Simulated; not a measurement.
CaF2 (Fluorite): the effect of functional

Crystal: CaF2 (Fluorite).

```
Ca F
1.0
     0.00000    2.67525    2.67525
     2.67525    0.00000    2.67525
     2.67525    2.67525    0.00000
Ca F
1 2
Direct
  0.00000 0.00000 0.00000
  0.75000 0.75000 0.75000
  0.25000 0.25000 0.25000
```

The cell isn't the ideal one: volume scaled by 0.94.

Alike in all runs:

- Program: an electronic-structure code
- Task: single point
- Potentials or basis: all-electron LAPW, scalar-relativistic
- Basis error allowed: 0.002 eV/atom
- k mesh: 8 × 8 × 8
- Occupations: fermi-dirac, width 0.05 eV
- Spin: no spin polarisation

```csv
functional,cutoff,gap on the mesh (eV),pressure (GPa)
LDA,249 eV (chosen from the basis error),?,?
PBEsol,250 eV (chosen from the basis error),7.47,3.7
r2SCAN,249 eV (chosen from the basis error),8.33,4.9
```

**Question.** What does the run with functional LDA give?

**Answer.** gap on the mesh 7.28 eV; pressure -1.3 GPa.

A k mesh can miss the band edges.

Wall-clock times with 3 atoms in the input: LDA single point, 2.9 s; PBEsol single point, 6.1 s; r2SCAN single point, 7 s. They ran on 2 threads of AMD EPYC 7R43 (Zen 3). Each time covers all that its run computed. The hosts were shared, and the program was a development build.
